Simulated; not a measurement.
# Gradients and hyperfine constants around a point defect in BeS with Mn replacing Be

Defect: Mn replacing Be, neutral cell, 54 atoms; a supercell of BeS (zinc blende type, F-43m) built from a COD entry, with the ions relaxed around the defect (PBE).

```cif
data_MnBe26S27
_symmetry_space_group_name_H-M 'F-43m'
_symmetry_Int_Tables_number 216
_cell_length_a 14.5500
_cell_length_b 14.5500
_cell_length_c 14.5500
_cell_angle_alpha 90.000
_cell_angle_beta 90.000
_cell_angle_gamma 90.000
loop_
_atom_site_label
_atom_site_type_symbol
_atom_site_symmetry_multiplicity
_atom_site_Wyckoff_symbol
_atom_site_fract_x
_atom_site_fract_y
_atom_site_fract_z
Mn Mn 4 a 0.0000 0.0000 0.0000
Be2 Be 48 h 0.1683 0.0000 0.1683
Be5 Be 16 e 0.3335 0.8335 0.1665
Be9 Be 16 e 0.6666 0.6666 0.3334
Be15 Be 24 f 0.5000 0.6668 0.5000
S28 S 16 e 0.0907 0.9093 0.0907
S29 S 24 g 0.2500 0.9167 0.2500
S33 S 48 h 0.5834 0.7500 0.4166
S41 S 16 e 0.4167 0.5833 0.4167
S54 S 4 c 0.7500 0.2500 0.7500
```

One atom of each set is listed; the run and its k-mesh use a cell of 54 atoms with edges of 10.29, 10.29, 10.29 Å.

Method: Kohn–Sham DFT, PBE, plane waves and PAW, scalar-relativistic, collinear spin, 420 eV cutoff, Γ-centred 2×2×2 k-points, Fermi–Dirac smearing 0.01 eV. Start moments as typed (μB): 5 on each Mn, none on the rest.

V_zz is the principal component of the electric field gradient with the largest magnitude, η = (V_xx − V_yy)/V_zz and C_Q = eQV_zz/h.

Moments used: Q(55Mn) = 330.0 mb; Q(33S) = -69.40 mb; Q(9Be) = 52.88 mb.

A_iso = (2μ₀/3) g_e μB g_N μN ρ_s(0)/(2S h), the Fermi-contact part, from the all-electron spin density at the nucleus; none is given for heavy atoms that carry spin.

(1) What gradients do the nuclei at and around the defect feel?

Answers

(1) The cell carries 5 unpaired electrons (S = 5/2).

```tsv
site	atoms alike	distance (Å)	V_zz (10²¹ V/m²)	η	C_Q (MHz)	m (μB)	A_iso (MHz)
Mn	1	0.00	0.00	–	0	3.80	-83.2 (55Mn)
S28	4	2.28	-2.81	0.00	4.71	0.04	0.4 (33S)
Be2	12	3.46	-0.058	0.19	-0.075	0.01	-0.5 (9Be)
S33	12	4.02	0.16	0.99	-0.266	0.00	0.0 (33S)
Be15	6	4.85	-0.006	0.14	-0.007	0.00	0.0 (9Be)
S29	6	5.29	-1.10	0.05	1.85	0.01	1.3 (33S)
Be5	4	5.94	-0.008	0.00	-0.010	0.00	0.0 (9Be)
S54	1	6.30	0.00	–	0	0.00	0.1 (33S)
```

The nearest sites are listed, then the nearest (where missing) and the farthest of each element: 8 of 10 sites, with |V_zz| up to 0.022 on the others.

In the pure host every site is cubic and has no gradient, so all of these come from the defect and its images; values under about 0.05 can also be noise of the relaxation.

The impurity has 4 S at 2.28 Å.

The defect repeats with the cell of 54 atoms, so it feels its images. S29, Be5 and S54 lie about as near to a second image as to the first, so V_zz and η there (zeros too) aren't those beside a lone defect. The relaxation keeps the site symmetry -43m of the start, so the impurity can't leave its site; a start off the site could end lower. Where η is near 1 the sign of V_zz means little. Semilocal functionals spread defect spins too far and underestimate core polarisation. Measured constants also hold orbital terms, which on transition-metal ions can be as large as the contact part and opposite in sign. On Mn A_iso is a small difference of large parts, and can be wrong severalfold and even in sign.

The relaxation (5 steps) took 6.8 min of wall time (6.8 min of CPU time) and 2 GiB at its peak, on 1 thread of Arm Neoverse V1 (aarch64; 8 cores open to the job, memory cap 3.0 GiB, no GPU), a shared host with a load of 1.0 a core.
